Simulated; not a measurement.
Random displacements in InGa3N4

Computed with DFT PBEsol, scalar-relativistic, plane waves, PAW. Cutoff 420 eV, Γ-centred 12×12×4 k-points, Gaussian smearing of 0.05 eV. No spin polarisation. Energies are free energies at this smearing, counted from the undisturbed cell; pressure is positive in compression.

The starting cell (as given, not relaxed at this level, and it needn't be the usual structure):

```
In Ga N
1.0
     3.30561    0.00000    0.00000
    -1.65280    2.86274    0.00000
     0.00000    0.00000   10.82516
In Ga N
1 3 4
Cartesian
  3.3056 0.0000 10.8093
  1.6528 0.9542 2.8090
  1.6528 0.9542 7.9891
  3.3056 0.0000 5.3934
  1.6528 0.9542 0.8656
  1.6528 0.9542 6.0184
  3.3056 0.0000 3.4255
  3.3056 0.0000 8.6079
```

The atoms are displaced (Å, in the unstrained cell):

```
atom ux uy uz
 In1   0.019  -0.041   0.023
 Ga2  -0.002  -0.011  -0.045
 Ga3  -0.005   0.009  -0.019
 Ga4   0.014   0.016   0.034
  N5  -0.025   0.006   0.042
  N6  -0.022   0.031  -0.013
  N7   0.027   0.001  -0.027
  N8  -0.007  -0.012   0.006
```

The cell is not strained.

(1) What are the energy change, the stress and the forces?

## Answers

(1) ΔE = 17.0 meV/atom; stress (xx, yy, zz, yz, xz, xy; compression positive) (-6.70, -4.64, -3.99, -0.69, 0.53, 1.28) GPa; gap on the mesh 0.49 eV.
```csv
atom,Fx (eV/Å),Fy,Fz
In1,-0.41,0.54,-0.13
Ga2,0.25,0.11,1.53
Ga3,-0.03,-0.16,0.37
Ga4,-0.30,0.09,-1.16
N5,0.42,-0.51,-1.54
N6,0.35,-0.17,0.38
N7,-0.30,-0.08,0.54
N8,0.03,0.18,0.01
```

Cost: 1 run of about 2.3 core-minutes, on Arm Neoverse V1 (shared hosts).